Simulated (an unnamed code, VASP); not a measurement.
**Two plane-wave programs on ZrH2**

INCAR

```
PREC     = Accurate       # precision mode
ENCUT    = 520            # plane-wave cutoff, eV
EDIFF    = 1E-7           # SCF threshold, eV
ISMEAR   = 0              # smearing method
SIGMA    = 0.1            # smearing width, eV
LREAL    = False          # projectors in reciprocal space
LASPH    = True           # aspherical terms in the spheres
NELM     = 60             # most SCF steps
ALGO     = Normal         # electronic algorithm
ISIF     = 2              # what is computed and relaxed
LWAVE    = False          # write WAVECAR
LCHARG   = False          # write CHGCAR
GGA      = PE             # functional
NBANDS   = 14             # bands
```

KPOINTS

```
regular mesh
0
Gamma
  8 8 8
```

File POSCAR:

```
ZrH2
1.0
    0.0000000000      2.4092250000      2.4092250000
    2.4092250000      0.0000000000      2.4092250000
    2.4092250000      2.4092250000      0.0000000000
Zr H
1 2
Direct
    0.0000000000      0.0000000000      0.0000000000
    0.7500000000      0.7500000000      0.7500000000
    0.2500000000      0.2500000000      0.2500000000
```

Input for the unnamed code:

```yaml
crystal:
  lattice:
    - [0.0, 2.409225, 2.409225]
    - [2.409225, 0.0, 2.409225]
    - [2.409225, 2.409225, 0.0]
  atoms:
    - { symbol: Zr, position: [0.0, 0.0, 0.0] }
    - { symbol: H, position: [0.75, 0.75, 0.75] }
    - { symbol: H, position: [0.25, 0.25, 0.25] }
basis:
  ecutwfc: 420
kpoints:
  mp_grid: { grid: [8, 8, 8] }
hamiltonian:
  xc: pbe
scf:
  occupations: { method: gaussian, width: 0.1 }
output:
  forces: true
  stress: true
  eigenvalues: true
```

The cell is a database's computed one.

Alike in both runs: task single point; functional PBE; k mesh 8 × 8 × 8; occupations gaussian, width 0.1 eV; no spin polarisation.

|  | VASP | unnamed code |
| --- | --- | --- |
| version | VASP 6.6.1 | unnamed code |
| potentials or method | VASP PAW PBE potentials, release 64 (Zr_sv, H) | scalar-relativistic, plane waves, PAW |
| plane-wave cutoff (eV) | 520 | 420 |
| valence electrons in the cell | 14 | 14 |

|  | VASP | unnamed code | unnamed code less VASP |
| --- | --- | --- | --- |
| gap on the k mesh at the Fermi level (eV) | none | none | - |
| pressure (GPa) | -0.9 | -0.9 | +0.01 |

A gap of «none» marks a metal or a gap that the smearing closes.

Time and hardware:

- unnamed code: 1.9 s of wall time on 1 thread (processor not recorded), started by `dft run input.yaml --threads 1 --pin off --max-ram 1331MiB --backend cpu --events-out ev --progress --plain --runs-dir out`.

Each time is that of a single run on a shared host, so it is rough. A run may also have computed things that aren't shown. The unnamed code was a development build. These times show the scale of the cost.
